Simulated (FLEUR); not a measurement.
InP:

```
In P
1.0
     0.00000    2.93050    2.93050
     2.93050    0.00000    2.93050
     2.93050    2.93050    0.00000
In P
1 1
Direct
  0.00000 0.00000 0.00000
  0.75000 0.75000 0.75000
```

Base run:

| Item | Value |
| --- | --- |
| Program | FLEUR MaX-R8.1 (later development tree) |
| Functional | PBEsol |
| Potentials or basis | all-electron |
| Basis | FLAPW |
| Kmax | 4.85 1/bohr |
| k mesh | 8 × 8 × 8 |
| Occupations | fermi-dirac, width 0.05 eV |
| Spin | no spin polarisation |

Its results: band gap on the k mesh 0.61 eV, direct.

The run is repeated on the same cell with these changes: functional from PBEsol to AM05. What comes out?

Band gap on the k mesh 0.70 eV, direct.

Caveats: spin-orbit coupling is left out, which moves the levels of the heavy elements.

Not every run made on this cell is shown here.

Wall times with 2 atoms in the input: PBEsol band structure, 3.2 min; AM05 band structure, 3.3 min. They ran on one thread of Arm Neoverse V1. Each time covers all that its run computed. The hosts were shared with other jobs.
